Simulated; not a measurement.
## ZnS: computed DOS

```cif
data_structure
_symmetry_space_group_name_H-M 'P 1'
_symmetry_Int_Tables_number 1
_cell_length_a 3.8250
_cell_length_b 3.8250
_cell_length_c 3.8250
_cell_angle_alpha 60.000
_cell_angle_beta 60.000
_cell_angle_gamma 60.000
_cell_volume 39.57
loop_
_atom_site_label
_atom_site_type_symbol
_atom_site_fract_x
_atom_site_fract_y
_atom_site_fract_z
_atom_site_occupancy
Zn1 Zn 0.00000 0.00000 0.00000 1
S1 S 0.75000 0.75000 0.75000 1
```

The runs use the primitive cell with vectors (0.000, 2.705, 2.705), (2.705, 0.000, 2.705), (2.705, 2.705, 0.000) Å, to which the k mesh refers.

The cell is COD entry 9000107, as deposited and not checked against the literature; nothing was relaxed.

These are results of DFT, PBE, all-electron LAPW, scalar-relativistic, not measurements.

Numerical set-up: a Γ-centred 9×9×9 k mesh, Fermi–Dirac smearing of 0.01 eV, basis error target 0.25 meV/atom, no spin polarisation.

States per eV and cell, averaged over 0.4 eV, from -6.5 to 5.7 eV, with energies (bin centres) from the valence-band top; empty bins are left out. The partial columns, the largest 4 alone, are projections on Löwdin-orthogonalised atomic shells (those that the program's projection atoms carry: the occupied ones and, for some elements, an empty d or f shell; other empty shells have no column), summed over atoms of an element. Weights on diffuse s and p shells depend on that basis and aren't pure angular character.

```tsv
E (eV)	total	Zn 3d	S 3p	Zn 4s	S 3s
-6.4	2.85	2.39	0.38	0.07	0.00
-6.0	12.54	11.42	0.99	0.11	0.00
-5.6	9.61	9.30	0.12	0.09	0.08
-5.2	0.03	0.00	0.02	0.01	0.00
-4.8	0.64	0.09	0.40	0.13	0.02
-4.4	2.03	0.32	1.12	0.51	0.06
-4.0	0.77	0.16	0.41	0.14	0.05
-3.6	0.47	0.09	0.25	0.07	0.04
-3.2	0.36	0.07	0.20	0.05	0.03
-2.8	1.30	0.13	1.03	0.05	0.03
-2.4	1.40	0.13	1.14	0.05	0.02
-2.0	1.92	0.15	1.63	0.04	0.02
-1.6	1.88	0.15	1.61	0.03	0.01
-1.2	1.91	0.16	1.65	0.02	0.01
-0.8	1.49	0.13	1.30	0.01	0.01
-0.4	0.68	0.06	0.59	0.00	0.00
0.0	0.12	0.01	0.11	0.00	0.00
2.4	0.01	0.00	0.00	0.00	0.00
2.8	0.03	0.00	0.00	0.02	0.01
3.2	0.08	0.00	0.01	0.04	0.02
3.6	0.38	0.00	0.06	0.17	0.04
4.0	1.00	0.00	0.15	0.35	0.07
4.4	1.77	0.01	0.29	0.56	0.08
4.8	1.78	0.01	0.33	0.57	0.05
5.2	0.82	0.00	0.14	0.21	0.01
5.6	0.69	0.00	0.10	0.15	0.01
```

**Question.** Which of the resolved shells contributes most in the top eV of the valence band?

**Answer.** S 3p, with 87 % of all states there; Zn 3d follows with 9 %.

**Question.** Where is the centre of the filled Zn 3d states between -13 eV and the top of the filled states?

**Answer.** -5.80 eV from the valence-band top.

Time and hardware: the run behind this (2 atoms in its input) took 25 s of wall time on one thread (processor not recorded). The program was a development build.
